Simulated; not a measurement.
C2F6 on a (111) slab of Ge (Fd-3m (No. 227)), 4 planes, outer planes Ge (top) and Ge (bottom), 1 a cell of 56.3 Å², relaxed and still whole (its atoms last):

```xyz
24
Lattice="8.0601 0.0000 0.0000 -4.0301 6.9803 0.0000 0.0000 0.0000 25.1598" Properties=species:S:1:pos:R:3 pbc="T T T"
Ge    4.0301    2.3268    8.0000
Ge    2.0150    5.8169    8.0000
Ge    0.0000    2.3268    8.0000
Ge   -2.0150    5.8169    8.0000
Ge    2.0150    3.4901    8.8226
Ge    4.0301    0.0000    8.8226
Ge   -2.0150    3.4901    8.8226
Ge    0.0000    0.0000    8.8226
Ge   -2.0071    3.5035   11.4204
Ge    0.0154   -0.0080   11.4198
Ge    2.0200    3.4917   11.4197
Ge    4.0310   -0.0068   11.4212
Ge    4.0328    4.6503   12.2156
Ge    6.0546    1.1657   12.1536
Ge    0.0098    4.6518   12.2217
Ge    2.0219    1.1662   12.2040
F     5.8212    0.3822   17.4121
C     4.8656    0.5743   16.4869
F     3.6856    0.1622   16.9802
F     5.1609   -0.1539   15.3960
C     4.7841    2.0925   16.1161
F     4.4875    2.8139   17.2103
F     5.9628    2.5097   15.6239
F     3.8272    2.2875   15.1919
```

Computed with DFT PBE+D3(BJ), scalar-relativistic, plane waves, PAW. Cutoff 420 eV; k points 3×3×1 on the computed 24-atom cell (Γ-centred); Gaussian smearing, width 0.10 eV; no spin polarisation. A dipole correction removes the field between periodic images along c.

It binds with 0.16 eV a molecule against the clean slab and the free molecule (no zero-point or thermal terms); its shortest contact is F–Ge 3.61 Å. Take first-order desorption with no barrier to adsorption, no reaction on the face and an assumed prefactor of 10^13 s⁻¹.

(1) How long does a molecule stay at 473 K?

(2) Where does its peak lie in a desorption experiment heated at 1 K/s?

(3) Is this physisorption or chemisorption?

The clean reference is an ideal cut relaxed in this small cell. Real faces with dangling bonds reconstruct or are passivated, and a lower clean face would weaken the binding, shorten τ and lower T_p.

Results:

(1) τ = ν⁻¹·exp(E/k_BT) with k_BT = 0.0408 eV: E/k_BT = 3.9, so τ ≈ 5×10^-12 s. At about one hit a site a second (10⁻⁶ mbar) the coverage is near τ × 1 s⁻¹, so a layer needs more than atmospheric pressure.

(2) The peak obeys E/(k_B·T_p²) = (ν/β)·exp(−E/k_BT_p). Solving gives T_p ≈ 61 K (E/k_BT_p = 30.6). An error of 0.1 eV in E moves it by about 38 K, and larger molecules have larger prefactors, which lowers it.

(3) The tightest contact, F–Ge 3.61 Å, is 2.04 times the sum of covalent radii, and deformation and lateral interaction add up to 0.00 eV; under 0.01 e cross the plane between them. This is physisorption.

Wall-clock times, where recorded: PBE+D3(BJ) cell relaxation (2 atoms), 4.9 s; PBE+D3(BJ) single point (3 runs, 8 to 24 atoms), 8 to 40 s each; PBE+D3(BJ) relaxation (4 runs, 8 to 24 atoms), 24 s to 15 min each. They ran on 4 threads of Arm Neoverse V1 or Intel Xeon Platinum 8259CL (Skylake/Cascade Lake). Launch command of the longest: `dft run input.yaml --threads 4 --pin off --max-ram 10240MiB --backend cpu --events-out ev --progress --plain --runs-dir out`. The times give a sense of scale, and aren't a controlled comparison. The hosts were shared, so the times are rough. The program was a development build.
